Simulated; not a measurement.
Input of a run:

input.yaml

```yaml
crystal:
  lattice:
    - [1.5090029946, 0.8712232851, 5.337054717]
    - [-1.5090029946, 0.8712232851, 5.337054717]
    - [0.0, -1.7424465703, 5.337054717]
  atoms:
    - { symbol: Fe, position: [0.5, 0.5, 0.5], spin: 3.8 }
    - { symbol: Na, position: [0.0, 0.0, 0.0] }
    - { symbol: O, position: [0.23486116, 0.23486116, 0.23486116] }
    - { symbol: O, position: [0.76513884, 0.76513884, 0.76513884] }
hamiltonian:
  xc: pbe
  pseudopotentials: { kind: paw }
magnetization:
  spin_polarized: true
  initial_magnetization: 3.8
  spin_locking: { lock_magnetization: hard }
kpoints:
  mp_grid: { grid: [9, 9, 9] }
scf:
  occupations: { method: fermi_dirac, width: 0.05 }
  lower_state_search: "off"
output:
  forces: true
  stress: true
  eigenvalues: true
```

Potentials or basis: built-in PAW.

Launch:

```bash
$ dft run input.yaml --threads 2 --pin off --max-ram 5632MiB --backend cpu --events-out ev --progress --plain --runs-dir out
```

Task: What does it give for the largest force?

Result: 0.292 eV/Å.

Task: Predict the pressure.

Result: 0.0 GPa.

Stress tensor (GPa, compression positive):
```
-0.59  0.00  0.00
 0.00 -0.59  0.00
 0.00  0.00  1.32
```

Caveat: the pressure holds a Pulay correction of +0.6 GPa for the finite cutoff; the total moment is fixed, so each spin has its own Fermi level; a cell with one magnetic atom can't hold antiferromagnetic order, which such compounds often take; the thresholds are loose for stress.

Run time: the PBE single point behind this (4 atoms in its input) took 6.4 s of wall time on 2 threads of Arm Neoverse V1, with a peak memory of 0.41 GiB. The host was shared, so the time is rough. The program was a development build.
